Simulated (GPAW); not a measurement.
Crystal: Ti3Pt.

```xyz
8
Lattice="5.0300 0.0000 0.0000 0.0000 5.0300 0.0000 0.0000 0.0000 5.0300" Properties=species:S:1:pos:R:3 pbc="T T T"
Pt    2.5150    2.5150    2.5150
Pt    0.0000    0.0000    0.0000
Ti    0.0000    2.5150    1.2575
Ti    0.0000    2.5150    3.7725
Ti    2.5150    1.2575    0.0000
Ti    3.7725    0.0000    2.5150
Ti    2.5150    3.7725    0.0000
Ti    1.2575    0.0000    2.5150
```

- Program: GPAW 26.7.0
- Task: relaxation of cell and atoms
- Functional: PBEsol
- Potentials or basis: PAW data sets generated in the run's folder for this functional
- Cutoff: 600 eV
- Basis: pw
- k mesh: 4 × 4 × 4
- Occupations: fermi-dirac, width 0.05 eV
- Spin: no spin polarisation

At the start: pressure -4.8 GPa; volume 15.91 Å³/atom.

Question: How do energy, volume and symmetry change on relaxing?

Answer: Over 3 steps the energy falls by 5.2 meV/atom and the volume is 15.43 Å³/atom (-3.0 %); space group Pm-3n (No. 223, to 0.05 Å).

Step by step:
```
step  energy change (eV)  largest force (eV/Å)  pressure (GPa)  volume (Å³)
   1              0.0000                0.0000           -4.85       127.26
   2             -0.0079                0.0000           -4.45       126.94
   3             -0.0419                0.0000            0.16       123.40
```

Final structure:
```xyz
8
Lattice="4.9786 0.0000 0.0000 0.0000 4.9786 0.0000 0.0000 0.0000 4.9786" Properties=species:S:1:pos:R:3 pbc="T T T"
Pt    2.4893    2.4893    2.4893
Pt    0.0000    0.0000    0.0000
Ti    0.0000    2.4893    1.2447
Ti    0.0000    2.4893    3.7340
Ti    2.4893    1.2447    0.0000
Ti    3.7340    0.0000    2.4893
Ti    2.4893    3.7340    0.0000
Ti    1.2447    0.0000    2.4893
```

Caveat: the real-space grid changes only in steps as the cell moves.

Time and hardware: the PBEsol cell relaxation behind this (8 atoms in its input) took 5.7 min of wall time on one thread of Arm Neoverse V1. The host was shared with other jobs, which can slow a run.
